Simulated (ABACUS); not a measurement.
Runs of ABACUS 3.10.1 on ZrN. Symmetry: Fm-3m, No. 225, cubic system. The conventional cell has a = 4.600 Å, b = 4.600 Å, c = 4.600 Å, α = 90.00°, β = 90.00°, γ = 90.00°. Zr (site symmetry m-3m) is surrounded by 6 N at 2.30 Å. N (site symmetry m-3m) is surrounded by 6 Zr at 2.30 Å. 

| task | potentials or basis | cell | gap on the mesh (eV) | pressure (GPa) | V0 of scaled cells (Å³/atom) | B0 (GPa) |
| --- | --- | --- | --- | --- | --- | --- |
| single point | PseudoDojo NC SR 0.4.1 PBE standard, DZP LCAO (the cutoffs set its grid) | atoms moved at random, drawn with an rms of 0.05 Å | none | -0.2 | - | - |
| single point | PseudoDojo NC SR 0.4.1 PBE standard, TZDP LCAO (the cutoffs set its grid) | as given | none | -0.4 | - | - |
| single point | PseudoDojo NC SR 0.4.1 PBE standard, DZP LCAO (the cutoffs set its grid) | as given | none | (a) | - | - |
| equation of state | PseudoDojo NC SR 0.4.1 PBE standard, TZDP LCAO (the cutoffs set its grid) | as given | - | - | 12.15 | 249 |
| equation of state | PseudoDojo NC SR 0.4.1 PBE standard, DZP LCAO (the cutoffs set its grid) | as given | - | - | 12.15 | 246 |

Alike in all rows: level PBE; no spin polarisation; k mesh 10 × 10 × 10; cutoff (eV) 1361; smearing fermi-dirac 0.05 eV.

Problem. Fill in the values left out.

Solution. (a) -0.3.

Caveats: the atomic orbitals were generated for these runs and aren't a published set; the basis of atomic orbitals isn't converged, which shifts pressures, moduli and gaps.

A k mesh can miss the band edges, and the runs leave out spin-orbit coupling on Zr.

A gap of «none» marks a metal or a gap under the smearing width.

Wall-clock times with 2 atoms in the input: PBE single point (3 runs), 7.2 to 15 s each; PBE equation of state (2 runs), 51 to 95 s each. They ran on 4 MPI ranks of AMD EPYC 7B13 (Zen 3). Launch command: `OMP_NUM_THREADS=1 mpirun -np 4 abacus > log`. Each time covers all that its run computed. The hosts were shared, so the times are rough.
